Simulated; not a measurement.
# ThCu2P2 (P-3m1): how the settings move a single-point run

How sensitive is a single-point run of ThCu2P2 (P-3m1) to its settings? A reference run comes first, then three runs with altered input.

Program: an electronic-structure code. Level of theory: reference: DFT PBE, scalar-relativistic, plane waves, PAW. These are calculated values, not measurements.

3 further runs of the same task are left out: 2 that didn't finish, 1 set aside as unsound or not needed.

## 1. The starting structure

Symmetry: P-3m1, No. 164, trigonal system. Conventional cell: a = 4.023 Å, b = 4.023 Å, c = 6.490 Å, α = 90.00°, β = 90.00°, γ = 120.00°. Th (site symmetry -3m) is surrounded by 6 P at 2.90 Å and 6 Cu at 3.30 Å. Around Cu (site symmetry 3m) lie 4 P at 2.40 to 2.41 Å. P (site symmetry 3m) has 4 Cu at 2.40 to 2.41 Å and 3 Th at 2.90 Å as nearest neighbours.

Structure file:

```
Th Cu P
1.0
     4.02290    0.00000    0.00000
    -2.01145    3.48393    0.00000
     0.00000    0.00000    6.49026
Th Cu P
1 2 2
Direct
  0.00000 0.00000 0.00000
  0.33333 0.66667 0.63859
  0.66667 0.33333 0.36141
  0.33333 0.66667 0.26774
  0.66667 0.33333 0.73226
```

## 2. The reference run

The input, input.yaml:

```yaml
crystal:
  lattice:
    - [4.022896954, 0.0, 0.0]
    - [-2.011448477, 3.4839309589, 0.0]
    - [0.0, 0.0, 6.4902628349]
  atoms:
    - { symbol: Th, position: [0.0, 0.0, 0.0] }
    - { symbol: Cu, position: [0.3333333333, 0.6666666667, 0.6385894348] }
    - { symbol: Cu, position: [0.6666666667, 0.3333333333, 0.3614105652] }
    - { symbol: P, position: [0.3333333333, 0.6666666667, 0.2677436625] }
    - { symbol: P, position: [0.6666666667, 0.3333333333, 0.7322563375] }
basis:
  ecutwfc: 420
  ecutrho_ratio: 4
kpoints:
  mp_grid: { grid: [8, 8, 6] }
  band_path:
    path:
      - [[0.0, 0.0, 0.0], [0.5, 0.0, 0.0], [0.33333333, 0.33333333, 0.0], [0.0, 0.0, 0.0], [0.0, 0.0, 0.5], [0.5, 0.0, 0.5], [0.33333333, 0.33333333, 0.5], [0.0, 0.0, 0.5]]
      - [[0.5, 0.0, 0.5], [0.5, 0.0, 0.0]]
      - [[0.33333333, 0.33333333, 0.5], [0.33333333, 0.33333333, 0.0]]
    npoints: 14
hamiltonian:
  xc: pbe
scf:
  occupations: { method: gaussian, width: 0.05 }
  n_extra_bands: 21
output:
  forces: true
  stress: true
  eigenvalues: true
  populations: true
  hubbard: { sites: [{ species: Th, l: f }] }
  dos: { projected: true, de: 0.02, nscf_kmesh: { grid: [12, 12, 9] } }
  bader: true
  write_density: true
  write_potential: true
  elf: true
  volumetric_format: npy
```

On the command line:

```console
dft run input.yaml --threads 4 --pin off --max-ram 6144MiB --backend cpu --events-out ev --progress --plain --runs-dir out
```

The main lines of its log:

```text
[...]
Basis set: ecut = 420 eV, 1785 PW (Γ), exchange–correlation on 54×54×90 points (8 copies of the dense FFT grid, shifted against one another)
[...]
k-points: 50 of 384
[...]
SCF iter   1: F=—  HF=-27999.325927 eV  |F-HF|=—  |Δ(HF+E_count)|=         —  Δρ=1.64e-3  dr2=1.18e-3  ethr=1.77e-3  ⟨swp⟩=6.3  Hψ=11363  notcnv=0  defer=208
preconditioner: auto → Resta (q_TF=auto, 2.545 Å⁻¹)  ε∞=6.3  [insulator: Δε(μ)=0.123 eV  Ē_g=10.995 eV  σ=0.050 eV  W_gap=0.92  n_scr=22 (ndim 8)  ℏωp=25.2 eV  f_vac=0.013  D(μ)=0.06/eV (n_scr^D=0)  ε∞_Penn≈6.3]
SCF iter   2: F=—  HF=-27999.326888 eV  |F-HF|=—  |Δ(HF+E_count)|=   9.60e-4  Δρ=1.02e-3  dr2=4.73e-4  ethr=1.97e-6  ⟨swp⟩=3.0  Hψ=4503  notcnv=0  defer=405
[...]
SCF iter   7: F=—  HF=-27999.327212 eV  |F-HF|=—  |Δ(HF+E_count)|=   4.88e-7  Δρ=3.46e-5  dr2=7.29e-7  ethr=2.36e-9  ⟨swp⟩=2.0  Hψ=2590  notcnv=0  defer=405
SCF iter   8: F=-27999.327212 eV  HF=-27999.327212 eV  |F-HF|=3.64e-9  |Δ(HF+E_count)|=   9.41e-8  Δρ=2.85e-6  dr2=9.82e-9  ethr=1.67e-10  ⟨swp⟩=14.6  Hψ=20283  notcnv=0
[...]
SCF converged after 8 iterations
Free energy (F): -27999.327212 eV
[...]
E sigma→0 (E₀):  -27999.327164 eV
[...]
Fermi energy:    13.069466 eV
[...]
  P = ⅓ Tr σ = 0.0090 GPa (0.090 kbar)
[...]
```

Run time: 21 s. Hardware: 4 threads of Arm Neoverse V2, shared host; peak memory 0.68 GiB.

## 3. Changed: hubbard.sites [{species: Th, l: f, u_eff: 1.0}], hubbard.double_counting amf

The input, input.yaml:

```yaml
crystal:
  lattice:
    - [4.022896953959, 0.0, 0.0]
    - [-2.011448476979, 3.483930958936, 0.0]
    - [0.0, 0.0, 6.4902628349]
  atoms:
    - { symbol: Th, position: [0.0, 0.0, 0.0] }
    - { symbol: Cu, position: [0.3333333333333, 0.6666666666667, 0.6385894348] }
    - { symbol: Cu, position: [0.6666666666667, 0.3333333333333, 0.3614105652] }
    - { symbol: P, position: [0.3333333333333, 0.6666666666667, 0.2677436625] }
    - { symbol: P, position: [0.6666666666667, 0.3333333333333, 0.7322563375] }
basis:
  ecutwfc: 420
  ecutrho_ratio: 4
kpoints:
  mp_grid: { grid: [8, 8, 6] }
hamiltonian:
  xc: pbe
  hubbard: { sites: [{ species: Th, l: f, u_eff: 1.0 }], double_counting: amf }
scf:
  occupations: { method: gaussian, width: 0.05 }
output:
  forces: true
  stress: true
  write_density: true
  write_potential: true
  elf: true
  volumetric_format: npy
```

On the command line:

```console
dft run input.yaml --threads 4 --pin off --max-ram 6144MiB --backend cpu --events-out ev --progress --plain --runs-dir out
```

Log, cut to the lines that bear on the results:

```text
Warning: RAYON_NUM_THREADS=4 ignored (pool sized by the plan → 4); use --threads N
Th: projections on atomic orbitals take those of the free atom [Xe 4f14 5d10] 5f0 6s2 6p6 6d2 7s2, of charge +0.00 (hamiltonian.pseudopotentials.projection_atoms); the dataset's partial waves leave at most 9.8e-5 of an orbital's norm unspanned inside its sphere
Cu: projections on atomic orbitals take those of the free atom [Ne] 3s2 3p6 3d10 4s1, of charge +0.00 (hamiltonian.pseudopotentials.projection_atoms); the dataset's partial waves leave at most 2.0e-6 of an orbital's norm unspanned inside its sphere
P: projections on atomic orbitals take those of the free atom [Ne] 3s2 3p3, of charge +0.00 (hamiltonian.pseudopotentials.projection_atoms); the dataset's partial waves leave at most 1.0e-7 of an orbital's norm unspanned inside its sphere
[...]
Pseudopotentials: kind: paw
Pseudopotential: Th, paw, valence charge 12, recommended cutoff 420 eV (normal), Th.paw
Pseudopotential: Cu, paw, valence charge 19, recommended cutoff 420 eV (normal), Cu.paw
Pseudopotential: P, paw, valence charge 5, recommended cutoff 420 eV (normal), P.paw
Functional definition: PBE
[...]
Crystal: 5 atoms, lattice volume = 90.964 Å³
Basis set: ecut = 420 eV, 1785 PW (Γ), exchange–correlation on 54×54×90 points (8 copies of the dense FFT grid, shifted against one another)
Bands: 36, of which v1, the nominal top of the filled ones, is band 30 counted from 1 (29 counted from 0)
Symmetry: 12 space group operations
Space group: P-3m1 (ITA 164), of the structure as read, at distance tolerance 4.5e-5 Å
k-points: 50 of 384
[...]
SCF iter   1: F=—  HF=-28019.820039 eV  |F-HF|=—  |Δ(HF+E_count)|=         —  Δρ=9.71e-1  dr2=1.20e3  ethr=3.10e-3  ⟨swp⟩=6.9  Hψ=7422  notcnv=0
[...]
SCF iter  14: F=-27999.330224 eV  HF=-27999.330224 eV  |F-HF|=2.43e-8  |Δ(HF+E_count)|=   2.88e-7  Δρ=5.02e-6  dr2=3.23e-8  ethr=1.67e-10  ⟨swp⟩=20.4  Hψ=19693  notcnv=0
[...]
SCF converged after 14 iterations
Free energy (F): -27999.330224 eV
[...]
E sigma→0 (E₀):  -27999.330183 eV
Entropy (-TS):   -0.000082 eV (-0.016 meV/atom)
Fermi energy:    13.066858 eV
[...]
DFT+U double counting: amf (around mean field; hamiltonian.hubbard.double_counting)
--- Forces (eV/Å), atoms counted from 1 ---
  atom   1  Th     0.00000000     0.00000000     0.00000000
  atom   2  Cu    -0.00000000    -0.00000000    -0.00062168
  atom   3  Cu     0.00000000     0.00000000     0.00062168
  atom   4  P     -0.00000000    -0.00000000     0.00539052
  atom   5  P      0.00000000     0.00000000    -0.00539052
[...]
--- Stress (GPa, compression-positive) ---
       -0.013732      -0.000000       0.000000
        0.000000      -0.013732      -0.000000
        0.000000       0.000000       0.038253
  P = ⅓ Tr σ = 0.0036 GPa (0.036 kbar)
--- Band table (eV; the first three rows and the last of 50) ---
[...]
Occupation matrices written to <dir>
```

Wall time 6.3 s (4 threads of Arm Neoverse V2, shared host); peak memory 0.64 GiB.

Changing the Hubbard U moves the energy by -0.6 meV/atom. The U term adds an energy of its own, so the shift says nothing about which run is better.

## 4. Changed: xc pbesol, mixing.algorithm msr1, mixing.beta 0.5

The input, input.yaml:

```yaml
crystal:
  lattice:
    - [4.022896953959, 0.0, 0.0]
    - [-2.011448476979, 3.483930958936, 0.0]
    - [0.0, 0.0, 6.4902628349]
  atoms:
    - { symbol: Th, position: [0.0, 0.0, 0.0] }
    - { symbol: Cu, position: [0.3333333333333, 0.6666666666667, 0.6385894348] }
    - { symbol: Cu, position: [0.6666666666667, 0.3333333333333, 0.3614105652] }
    - { symbol: P, position: [0.3333333333333, 0.6666666666667, 0.2677436625] }
    - { symbol: P, position: [0.6666666666667, 0.3333333333333, 0.7322563375] }
basis:
  ecutwfc: 420
  ecutrho_ratio: 4
kpoints:
  mp_grid: { grid: [8, 8, 6] }
hamiltonian:
  xc: pbesol
scf:
  occupations: { method: gaussian, width: 0.05 }
  mixing: { algorithm: msr1, beta: 0.5 }
output:
  forces: true
  stress: true
```

On the command line:

```console
dft run input.yaml --threads 4 --pin off --max-ram 6144MiB --backend cpu --events-out ev --progress --plain --runs-dir out
```

Log, cut to the lines that bear on the results:

```text
Warning: RAYON_NUM_THREADS=4 ignored (pool sized by the plan → 4); use --threads N
[...]
[... 4 set-up lines as earlier in the session ...]
Functional definition: PBEsol
[...]
Crystal: 5 atoms, lattice volume = 90.964 Å³
Basis set: ecut = 420 eV, 1785 PW (Γ), exchange–correlation on 54×54×90 points (8 copies of the dense FFT grid, shifted against one another)
Bands: 35, of which v1, the nominal top of the filled ones, is band 30 counted from 1 (29 counted from 0)
[... 2 set-up lines as earlier in the session ...]
k-points: 50 of 384
[...]
SCF iter   1: F=—  HF=-27717.696151 eV  |F-HF|=—  |Δ(HF+E_count)|=         —  Δρ=1.19e-2  dr2=9.19e-2  ethr=1.77e-3  ⟨swp⟩=6.9  Hψ=7327  notcnv=0
[...]
SCF iter   9: F=-27717.681202 eV  HF=-27717.681202 eV  |F-HF|=1.74e-9  |Δ(HF+E_count)|=   1.32e-8  Δρ=2.15e-6  dr2=3.86e-9  ethr=1.67e-10  ⟨swp⟩=4.0  Hψ=5777  notcnv=0
[...]
SCF converged after 9 iterations
Free energy (F): -27717.681202 eV
[...]
E sigma→0 (E₀):  -27717.681085 eV
Entropy (-TS):   -0.000234 eV (-0.047 meV/atom)
Fermi energy:    12.921590 eV
[...]
--- Forces (eV/Å), atoms counted from 1 ---
  atom   1  Th     0.00000000     0.00000000     0.00000000
  atom   2  Cu    -0.00000000    -0.00000000     0.00580287
  atom   3  Cu     0.00000000     0.00000000    -0.00580287
  atom   4  P      0.00000000    -0.00000000     0.10782492
  atom   5  P      0.00000000     0.00000000    -0.10782492
[...]
--- Stress (GPa, compression-positive) ---
       -4.535164      -0.000000       0.000000
       -0.000000      -4.535164      -0.000000
        0.000000      -0.000000      -4.493077
  P = ⅓ Tr σ = -4.5211 GPa (-45.211 kbar)
```

It took 2.3 s on 4 threads of Arm Neoverse V2, shared host; peak memory 0.49 GiB.

A change of functional puts the total energy on another scale; the pressure goes from 0.0 to -4.5 GPa, the gap on the mesh goes from 0.12 to 0.07 eV and the largest force goes from 0.01 to 0.11 eV/Å. At this fixed cell a lower pressure means that this functional prefers a smaller volume than the reference.

## 5. Changed: occupations.method cold, occupations.width 0.001, lower_state_search standard

The input, input.yaml:

```yaml
crystal:
  lattice:
    - [4.022896953959, 0.0, 0.0]
    - [-2.011448476979, 3.483930958936, 0.0]
    - [0.0, 0.0, 6.4902628349]
  atoms:
    - { symbol: Th, position: [0.0, 0.0, 0.0] }
    - { symbol: Cu, position: [0.3333333333333, 0.6666666666667, 0.6385894348] }
    - { symbol: Cu, position: [0.6666666666667, 0.3333333333333, 0.3614105652] }
    - { symbol: P, position: [0.3333333333333, 0.6666666666667, 0.2677436625] }
    - { symbol: P, position: [0.6666666666667, 0.3333333333333, 0.7322563375] }
basis:
  ecutwfc: 420
  ecutrho_ratio: 4
kpoints:
  mp_grid: { grid: [8, 8, 6] }
hamiltonian:
  xc: pbe
scf:
  occupations: { method: cold, width: 0.001 }
  lower_state_search: standard
output:
  forces: true
  stress: true
```

On the command line:

```console
dft run input.yaml --threads 4 --pin off --max-ram 6144MiB --backend cpu --events-out ev --progress --plain --runs-dir out
```

Log, cut to the lines that bear on the results:

```text
Warning: RAYON_NUM_THREADS=4 ignored (pool sized by the plan → 4); use --threads N
[...]
[... 5 set-up lines as earlier in the session ...]
[...]
Crystal: 5 atoms, lattice volume = 90.964 Å³
Basis set: ecut = 420 eV, 1785 PW (Γ), exchange–correlation on 54×54×90 points (8 copies of the dense FFT grid, shifted against one another)
Bands: 35, of which v1, the nominal top of the filled ones, is band 30 counted from 1 (29 counted from 0)
[... 2 set-up lines as earlier in the session ...]
k-points: 50 of 384
[...]
Free energy (F): -27999.327192 eV
[...]
E sigma→0 (E₀):  -27999.327192 eV
Fermi energy:    13.073725 eV
Step filling:    the computed levels leave a gap of 0.1154 eV = 115.4 smearing widths at the electron count; against every level under it full and every level over it empty, smearing changes F+E_penalty+E_count by +0.00e0 meV and its σ→0 estimate by +0.00e0 meV
[...]
--- Forces (eV/Å), atoms counted from 1 ---
  atom   1  Th    -0.00000000    -0.00000000     0.00000000
  atom   2  Cu    -0.00000000    -0.00000000    -0.00000766
  atom   3  Cu     0.00000000     0.00000000     0.00000766
  atom   4  P     -0.00000000    -0.00000000     0.00596669
  atom   5  P      0.00000000     0.00000000    -0.00596669
[...]
--- Stress (GPa, compression-positive) ---
       -0.003780       0.000000       0.000000
        0.000000      -0.003780      -0.000000
        0.000000       0.000000       0.039899
  P = ⅓ Tr σ = 0.0108 GPa (0.108 kbar)
```

Wall time 2.2 s (4 threads of Arm Neoverse V2, shared host); peak memory 0.49 GiB.

Changing the smearing and search for lower states hardly moves the energy: 0.0 meV/atom.

## 6. Side by side

| run | ending | energy change | pressure (GPa) | gap (eV) | force (eV/Å) | cycles | time |
| --- | --- | --- | --- | --- | --- | --- | --- |
| reference | converged | 0 | 0.0 | 0.12 | 0.01 | 8 | 21 s |
| 1: hubbard.sites [{species: Th, l: f, u_eff: 1.0}], hubbard.double_counting amf | converged | -0.6 meV/atom (U changed: no physical gain or loss) | 0.0 | 0.12 | 0.01 | 14 | 6.3 s |
| 2: xc pbesol, mixing.algorithm msr1, mixing.beta 0.5 | converged | not comparable | -4.5 | 0.07 | 0.11 | 9 | 2.3 s |
| 3: occupations.method cold, occupations.width 0.001, lower_state_search standard | converged | 0.0 meV/atom (σ→0) | 0.0 | 0.12 | 0.01 | 8 | 2.2 s |

Times don't compare one to one where runs were asked for different outputs or read a saved state (see the inputs); cycles may leave out searches for a lower state.

Residual by cycle in the longest SCF loop of each run; runs are numbered as in the table. The quantity is the density residual dr2, in eV.

```csv
cycle,reference,run 1,run 2,run 3
1,0.00118,1.2e3,0.0919,0.00135
2,4.7e-4,267,0.0807,4.0e-4
3,0.00249,107,0.00357,5.8e-5
5,4.8e-6,21.9,6.2e-5,3.6e-5
6,1.4e-6,4.53,5.3e-6,3.4e-6
7,7.3e-7,1.17,2.2e-6,2.5e-7
8,9.8e-9,0.0309,1.1e-7,3.7e-8
9,-,0.0328,3.9e-9,-
10,-,0.00681,-,-
12,-,2.5e-6,-,-
13,-,1.9e-6,-,-
14,-,3.2e-8,-,-
```

What this shows: «occupations.method cold, occupations.width 0.001, lower_state_search standard» leaves the energy as it was. A changed U is a change of model: its shifts are not errors of convergence. The gap of the reference lacks spin-orbit coupling, though the cell holds Th.
